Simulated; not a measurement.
LiMnO2 (Pmmn)

All numbers are calculated (PBE+U, U_eff = 5.0 eV (Dudarev form) on Mn d, fully localised double counting, collinear spin, scalar-relativistic, 420 eV, PAW set soft_2, 7×4×4 mesh, Gaussian smearing of 0.05 eV) with a plane-wave PAW code.

```
CELL_PARAMETERS angstrom
2.80500 0.00000 0.00000
0.00000 4.57200 0.00000
0.00000 0.00000 5.75700
ATOMIC_POSITIONS crystal
Li 0.50000 0.50000 0.87400
Li 0.00000 0.00000 0.12600
Mn 0.50000 0.50000 0.36530
Mn 0.00000 0.00000 0.63470
O 0.50000 0.00000 0.85600
O 0.00000 0.50000 0.14400
O 0.50000 0.00000 0.39800
O 0.00000 0.50000 0.60200
```

The structure is that of a cell as deposited in COD, unrelaxed.

Cell and atoms stay fixed. Atoms count from 1 in the text and from 0 in parts of the program's output.

Two runs on this cell converged from different starts. The ends of their outputs, energies left out (λ are the eigenvalues of a shell's occupation matrix):

Run A:

```
Magnetization: 2.0000 μB (31.0000 up, 29.0000 down)
Absolute magnetization: 4.2525 μB (∫|ρ↑−ρ↓|, with the PAW one-centre terms)
Per-site moments (μB) at R_I (Å): [(-0.00107, 0.86361), (0.00040, 0.86361), (1.68643, 0.78159), (0.00306, 0.78159), (0.00004, 0.78159), (0.01430, 0.78159), (-0.02936, 0.80664), (-0.00185, 0.80664)]
Fermi energy:    9.739925 eV
--- Forces (eV/Å), atoms counted from 1 ---
  atom   1  Li    -0.00230612    -0.00180281     0.24742328
  atom   2  Li     0.00336795    -0.00551989    -0.26702249
  atom   3  Mn     0.13655824     0.01421271    -0.02852813
  atom   4  Mn    -0.14534642    -0.00984226     0.03339083
  atom   5  O      0.16614920     0.00293732     0.34338162
  atom   6  O     -0.21602065    -0.03804252    -0.35482514
  atom   7  O     -0.05694959    -0.00603972    -0.20165180
  atom   8  O      0.11455483     0.04408477     0.22782764
--- Stress (GPa, compression-positive) ---
        7.683587       0.118491       1.429721
        0.118002      -5.233384       0.297788
        1.429998       0.297493       4.246273
  P = ⅓ Tr σ = 2.2322 GPa (22.322 kbar)
--- Löwdin populations: 8 sites ---
  site symbol       q [e]    m [muB]
     0     Li      2.2852     0.0012
     1     Li      2.2856     0.0025
     2     Mn     13.6774     1.9898
     3     Mn     13.6898     0.0064
     4      O      6.9226    -0.0003
     5      O      6.9303     0.0232
     6      O      6.9319    -0.0342
     7      O      6.9396     0.0026
--- Occupation matrices: 2 shells (run DFT+U table (all-electron-ortho-atomic); ε = 2.00e-2, under-converged) ---
  Mn2 d_3D up     Tr n = 3.5731  λ = 0.183 0.403 0.993 0.997 0.998
  Mn2 d_3D dn     Tr n = 1.5903  λ = 0.080 0.094 0.123 0.304 0.989
  Mn3 d_3D up     Tr n = 2.5906  λ = 0.104 0.147 0.351 0.991 0.996
  Mn3 d_3D dn     Tr n = 2.5865  λ = 0.105 0.145 0.349 0.992 0.996
```

Run B:

```
Magnetization: 0.0000 μB (30.0000 up, 30.0000 down)
Absolute magnetization: 8.3483 μB (∫|ρ↑−ρ↓|, with the PAW one-centre terms)
Per-site moments (μB) at R_I (Å): [(-0.00198, 0.86361), (0.00198, 0.86361), (3.32652, 0.78159), (-3.32652, 0.78159), (0.02426, 0.78159), (-0.02426, 0.78159), (0.10500, 0.80664), (-0.10500, 0.80664)]
Fermi energy:    9.920249 eV
--- Forces (eV/Å), atoms counted from 1 ---
  atom   1  Li     0.00000000     0.00000000     0.20782240
  atom   2  Li     0.00000000     0.00000000    -0.20781739
  atom   3  Mn     0.00000000     0.00000000     0.16882485
  atom   4  Mn     0.00000000     0.00000000    -0.16883010
  atom   5  O      0.00000000     0.00000000     0.76954716
  atom   6  O      0.00000000     0.00000000    -0.76954636
  atom   7  O      0.00000000     0.00000000    -0.26659072
  atom   8  O      0.00000000     0.00000000     0.26659010
--- Stress (GPa, compression-positive) ---
       11.882990       0.000000       0.000000
        0.000000       7.042500       0.000000
        0.000000       0.000000       7.710912
  P = ⅓ Tr σ = 8.8788 GPa (88.788 kbar)
--- Löwdin populations: 8 sites ---
  site symbol       q [e]    m [muB]
     0     Li      2.2884    -0.0017
     1     Li      2.2884     0.0017
     2     Mn     13.5909     3.8935
     3     Mn     13.5908    -3.8935
     4      O      6.9505     0.0100
     5      O      6.9506    -0.0100
     6      O      6.9899     0.1149
     7      O      6.9899    -0.1149
--- Occupation matrices: 2 shells (run DFT+U table (all-electron-ortho-atomic); ε = 7.25e-4) ---
  Mn2 d_3D up     Tr n = 4.4731  λ = 0.492 0.987 0.998 0.998 0.998
  Mn2 d_3D dn     Tr n = 0.5978  λ = 0.061 0.070 0.082 0.123 0.262
  Mn3 d_3D up     Tr n = 0.5978  λ = 0.061 0.070 0.082 0.123 0.262
  Mn3 d_3D dn     Tr n = 4.4731  λ = 0.492 0.987 0.998 0.998 0.998
```

Problem. Which run lies higher in energy, by how much, and why?

Solution. Run A, by 351.1 meV/atom. Run A has a gap of 2.23 eV and a whole-number cell moment of 2 μB, as a collinear insulator must have; run B has 4 d electrons in filled orbitals, 4 of them unpaired, the high-spin filling, a gap of 1.43 eV. Run A kept 1 symmetry operations, run B 4. Flag on run A: occupations loosely converged. On Mn4, N↑ − N↓ is 0.00 in size in run A against 3.88 in run B: with fewer parallel spins, run A lacks part of the exchange energy behind Hund's first rule. With J = 0 the Hubbard energy is (U/2) Σ λ(1 − λ), a penalty on fractional natural occupations. The sums Σ λ(1 − λ) over the cell's shells are 1.54 for run B and 1.81 for run A, which at U/2 = 2.50 eV give 3.84 and 4.52 eV per cell. Of the difference of 2.81 eV per cell, the Hubbard term gives 0.68 eV and all other terms 2.13 eV, so the Hubbard term itself makes little of it, though U shapes both states. The other terms are taken on each state's own density, so they aren't the result of a run without U.

Every start opposed the Mn moments, so their parallel order wasn't tried.

In the lower state the fixed cell carries a pressure of 8.9 GPa and forces up to 0.77 eV/Å; relaxing would change energies and could change the order of close states.

Run A started from: random orbitals: pairs of harmonics, lower spin (3+1, 2+2 electrons), moments Mn3 2.00; Mn4 -0.30 μB, occupations held for 12 iterations. Run B started from atoms, symmetry kept, no search, moments Mn3 4.00; Mn4 -4.00 μB. At this level the cell was started in 11 ways. Run B holds the lowest state found for this cell, which doesn't make it the ground state. The value of U was drawn from a range and not derived for this compound; another value can change gaps, moments and the order of states. The program marks an occupation table as loosely converged. A gap on the mesh alone may shrink between mesh points.

Timing: 11 timed runs behind this (inputs of 8 atoms) needed 11 s to 4.6 min of wall time each (median 33 s), on 4 threads of Arm Neoverse V1. Launch command: `dft run input.yaml --threads 4 --pin off --max-ram 6144MiB --backend cpu --events-out ev --progress --plain --runs-dir out`. The hosts were shared with other jobs. The program was a development build.
